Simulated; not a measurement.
Gd on a Ga site in GaP, calculated

Level of theory: PBE, collinear spin, scalar-relativistic; plane waves to 420 eV (PAW set soft_2), k-mesh 2×2×2 shifted by half a step.

The relaxed host crystal (Kohn–Sham gap 1.58 eV):

```
Ga P
1.0
     0.00000    2.75256    2.75256
     2.75256    0.00000    2.75256
     2.75256    2.75256    0.00000
Ga P
1 1
Direct
  0.00000 0.00000 0.00000
  0.25000 0.25000 0.25000
```

Supercell of 32 atoms, rows of the matrix [[1,1,-3],[1,1,1],[1,-3,1]] times the cell vectors; Gd on a Ga site at (0.000, 0.000, 0.000) in fractions of the cell above. Atoms are relaxed at the host's cell.

Q: How does the lattice relax around the defect, and where do the electrons go?

A: Distances from the Gd atom (Å), by shell of the perfect crystal:

| shell | perfect crystal | relaxed, charge 0 |
| --- | --- | --- |
| 4 P | 2.38 | 2.66 |

```json
{"charge": "0", "moment of the cell (μB)": "7.00", "moment on Gd (μB)": "6.91", "4f electrons on Gd": "7.1", "gap of the cell on the mesh (eV)": "1.61", "carriers": "none in the bands"}
```

On this mesh the host's own supercell has a gap of 2.30 eV.

The moment on Gd matches Gd3+ (4f7) at charge 0.

Formation energy of the neutral defect: 0.04 eV, taking atoms from and to the elements' standard states (no corrections for gases), so it belongs to those chemical potentials alone.

Relaxed cell at charge 0:

```
GaP Gd_Ga charge 0
1.0
    -5.5051   -5.5051    5.5051
     5.5051    5.5051    5.5051
    -5.5051    5.5051   -5.5051
Gd Ga P
1 15 16
Direct
  0.2500 0.5000 0.2500
  0.5046 0.5000 0.9964
  0.2500 0.7546 0.9964
  0.7500 0.5000 0.7500
  0.5036 0.7536 0.7582
  0.2500 0.0000 0.7500
  0.9964 0.5000 0.5046
  0.7582 0.7536 0.5036
  0.5036 0.0082 0.5036
  0.2500 0.2464 0.5046
  0.9964 0.7546 0.2500
  0.7500 0.0000 0.2500
  0.5046 0.2464 0.2500
  0.9954 0.9918 0.9954
  0.7418 0.2454 0.9954
  0.9954 0.2454 0.7418
  0.9713 0.2213 0.9713
  0.2500 0.2482 0.7527
  0.9982 0.5000 0.7527
  0.5018 0.2545 0.5018
  0.2500 0.5000 0.5287
  0.0045 0.7518 0.5018
  0.7527 0.2482 0.2500
  0.5287 0.5000 0.2500
  0.2500 0.7787 0.2500
  0.9982 0.0027 0.2500
  0.7527 0.5000 0.9982
  0.5018 0.7518 0.0045
  0.2500 0.0027 0.9982
  0.7473 0.7455 0.7473
  0.4955 0.9973 0.7473
  0.7473 0.9973 0.4955
```

Caveats: Gd without a U keeps its half-filled shell, but its 4f levels lie too near the Fermi level; open f or d shells may hold a state above the lowest; semilocal functionals make gaps too small, which shifts levels too; small supercell, so energies and levels can be off by tenths of an eV; the atoms kept the symmetry of the start, so a distorted state could lie lower.

Cost: 4 of the runs behind this (inputs of 2 to 32 atoms) took 0.91 to 64 s of wall time each, on 8 threads of Arm Neoverse V2. Among them: PBE cell relaxation (2 atoms), 1.5 s; PBE single point (32 atoms), 6.8 s; PBE relaxation (32 atoms), 64 s. Launch command: `dft run input.yaml --threads 8 --pin off --max-ram 16384MiB --backend cpu --events-out ev --progress --plain --runs-dir out`. The times give a sense of scale, and aren't a controlled comparison. The machines were shared with other jobs. The program was a development build.
